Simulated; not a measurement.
## LaI: frozen-core PAW against all-electron methods

```xyz
4
Lattice="3.9809 0.0000 0.0000 -1.9905 3.4476 0.0000 0.0000 0.0000 9.8398" Properties=species:S:1:pos:R:3 pbc="T T T"
La    0.0000    0.0000    0.0000
La    0.0000    0.0000    4.9199
I     0.0000    2.2984    2.4600
I     1.9905    1.1492    7.3799
```

Atom numbers follow the list: La1, La2, I3, I4.

Conventional cell: a = 3.981 Å, b = 3.981 Å, c = 9.840 Å, α = 90.00°, β = 90.00°, γ = 120.00°. Around La (atom 1) lie 6 I at 3.37 Å. I (atom 3) has 6 La at 3.37 Å as nearest neighbours.

The cell is COD entry 4343902, as deposited and not checked against the literature; nothing was relaxed. The listed cell was then made from it by scaling, straining or moving an atom.

No spin–orbit coupling, which matters for the heavy atoms here.

All numbers are computed: DFT, PBEsol, PAW with the program's default frozen-core files, scalar-relativistic; DFT, PBEsol, all-electron PAW with datasets made for the crystal, scalar-relativistic; DFT, PBEsol, all-electron LAPW, scalar-relativistic.

For PAW: a Γ-centred 8×8×3 k mesh, Fermi–Dirac smearing of 0.02 eV, cutoff 420 eV, no spin polarisation; the PAW files were made with PBE, and the program remakes their frozen cores for this functional. The crystal-made all-electron datasets (AE datasets) take a cutoff of 260 eV at this cell. LAPW targets a basis error of 1 meV/atom. The runs share mesh, smearing and spin set-up. Plane-wave (PAW) pressures include the program's estimate of the Pulay term.

Stress and pressure are positive in compression.

The change that made this cell: volume scaled by 1.04.

Spin–orbit coupling is left out, which moves gradients at and beside heavy atoms by some per cent and at worst by a factor of two.

In a metal, gradients converge slowly with the k mesh: the values move by tens of per cent from one mesh to another, at times in sign, so only the comparison on one mesh counts.

| quantity | PAW | AE datasets | LAPW |
| --- | --- | --- | --- |
| pressure (GPa) | -3.27 | -3.25 | -3.25 |
| stress xx (GPa) | -2.94 | -2.93 | -2.92 |
| stress zz (GPa) | -3.95 | -3.91 | -3.91 |
| largest principal field gradient Vzz at La1 (10²¹ V/m²) | 0.85 | 0.94 | – |
| largest principal field gradient Vzz at I3 (10²¹ V/m²) | 13.68 | 13.73 | – |

PAW's pressure differs from the LAPW value by -0.02 GPa. Datasets made for the crystal and LAPW share parts of one code, so their agreement isn't an independent check.

Run times: 3 timed runs behind this (inputs of 4 atoms) took 5.2 to 18 s of wall time each, on one thread of Intel Xeon 6975P-C (Granite Rapids). Launch command: `dft run input.yaml --threads 1 --pin off --max-ram 4096MiB --backend cpu --events-out ev --progress --plain --runs-dir out`. The hosts were shared, and the program was a development build.
